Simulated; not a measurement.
Starting structure of a cell relaxation (symmetry kept):

```
CELL_PARAMETERS angstrom
4.20329 0.00000 0.00000
0.00000 4.20329 0.00000
0.00000 0.00000 9.86392
ATOMIC_POSITIONS crystal
Y 0.00000 0.50000 0.25436
Y 0.50000 0.00000 0.74564
Si 0.00000 0.00000 0.50000
Si 0.50000 0.50000 0.50000
Si 0.00000 0.50000 0.86631
Si 0.50000 0.00000 0.13369
Pt 0.00000 0.00000 0.00000
Pt 0.50000 0.50000 0.00000
Pt 0.00000 0.50000 0.62367
Pt 0.50000 0.00000 0.37633
```

Method: DFT LDA, scalar-relativistic, plane waves, PAW.

Plane waves to 420 eV, a k mesh through Γ of 8×8×4 on the computed 10-atom cell and Gaussian smearing (0.10 eV); no spin polarisation.

Q: What does it relax to?

A: The volume decreases by 0.87 Å³/atom to 16.56 Å³/atom, and the energy falls by 23.1 meV/atom. Final structure:
```yaml
crystal:
  lattice:
    - [4.12512, 0.00000, 0.00000]
    - [0.00000, 4.12512, 0.00000]
    - [0.00000, 0.00000, 9.73066]
  atoms:
    - { symbol: Y, position: [0.00000, 0.50000, 0.25408] }
    - { symbol: Y, position: [0.50000, 0.00000, 0.74592] }
    - { symbol: Si, position: [0.00000, 0.00000, 0.50000] }
    - { symbol: Si, position: [0.50000, 0.50000, 0.50000] }
    - { symbol: Si, position: [0.00000, 0.50000, 0.86567] }
    - { symbol: Si, position: [0.50000, 0.00000, 0.13433] }
    - { symbol: Pt, position: [0.00000, 0.00000, 0.00000] }
    - { symbol: Pt, position: [0.50000, 0.50000, 0.00000] }
    - { symbol: Pt, position: [0.00000, 0.50000, 0.62419] }
    - { symbol: Pt, position: [0.50000, 0.00000, 0.37581] }
```

Spin–orbit coupling is left out, which can shift energies with elements as heavy as these.

Cost: 1 run of about 4.2 core-minutes, on Intel Xeon Platinum 8259CL (Skylake/Cascade Lake) (shared hosts).